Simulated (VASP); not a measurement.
**V3Pt: single point with PBE**

Crystal: V3Pt.

```
CELL_PARAMETERS angstrom
3.91800 0.00000 0.00000
0.00000 3.91800 0.00000
0.00000 0.00000 3.91800
ATOMIC_POSITIONS crystal
V 0.00000 0.50000 0.50000
V 0.50000 0.00000 0.50000
V 0.50000 0.50000 0.00000
Pt 0.00000 0.00000 0.00000
```

| Quantity | Value |
| --- | --- |
| Program | VASP 6.6.1 |
| Task | single point |
| Functional | PBE |
| Potentials or basis | VASP PAW PBE potentials, release 64 (V_sv, Pt) |
| Cutoff | 520 eV |
| k mesh | 12 × 12 × 12 |
| Occupations | gaussian, width 0.1 eV |
| Spin | no spin polarisation |

```yaml
Pressure: -12.3 GPa
Band_gap_on_the_k_mesh: none (metal or under the smearing width)
```

Levels at points of the mesh, in eV from the Fermi level:
```csv
k point,band 21,band 22,band 23,band 24,band 25,band 26,band 27,band 28,band 29,band 30
"(0.00, 0.00, 0.00)",-0.68,-0.68,0.66,0.66,2.19,2.19,2.19,2.30,2.30,2.67
"(0.50, 0.00, 0.00)",-1.30,-1.15,-1.15,0.40,0.47,0.47,1.03,1.13,1.16,1.16
"(0.50, 0.50, 0.00)",-1.32,-1.19,-1.00,-0.75,-0.75,0.77,0.77,0.83,0.89,0.89
"(0.50, 0.50, 0.50)",-0.89,-0.06,-0.06,-0.06,0.21,0.21,0.21,0.59,2.10,2.10
```

Run time: 76 s on 1 thread of Intel(R) Xeon(R) 6975P-C (Granite Rapids), with other jobs on the host, peak memory 0.26 GiB.

The run has no spin-orbit coupling, so splittings on Pt are missing.
